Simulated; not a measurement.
Ta2O5, 7 atoms in the cell. It takes space group C2 (No. 5, monoclinic). The conventional cell has a = 8.837 Å, b = 6.654 Å, c = 6.110 Å, α = 90.00°, β = 133.12°, γ = 90.00°. Ta (site symmetry 1) is surrounded by 5 O at 1.87 to 2.08 Å. O (site symmetry 1) is surrounded by 2 Ta at 1.90 to 1.94 Å. Around O (site symmetry 1) lie 2 Ta at 1.87 to 2.08 Å. Around O (site symmetry 2) lie 2 Ta at 1.93 Å. The cell comes from a database or a generator and needn't be the stable form of this composition.

| Item | Value |
| --- | --- |
| Program | unnamed code |
| Task | band structure |
| Functional | PBEsol |
| Potentials or basis | built-in PAW |
| Cutoff | 420 eV (not typed: the program's choice for these potentials) |
| k mesh | 6 × 6 × 6 |
| Occupations | fermi-dirac, width 0.05 eV |
| Spin | no spin polarisation |
| Path | [["X", "G", "Y"], ["L", "G", "Z"], ["N", "G", "M"], ["R", "G"]] |
| Points for each segment of the path | 10 |

Potentials or basis: built-in PAW.

Run with:

```console
$ dft run input.yaml --threads 4 --pin off --max-ram 11264MiB --backend cpu --events-out ev --progress --plain --runs-dir out
```

Hardware: 4 threads of Arm Neoverse V1, on a shared host.

Problem. Estimate the wall time of this run.

Solution. Run time: 15 s on 4 threads of Arm Neoverse V1, with other jobs on the host, peak memory 0.62 GiB. Counts: scf iterations 9, plane waves 2573, k points 68, bands 45.
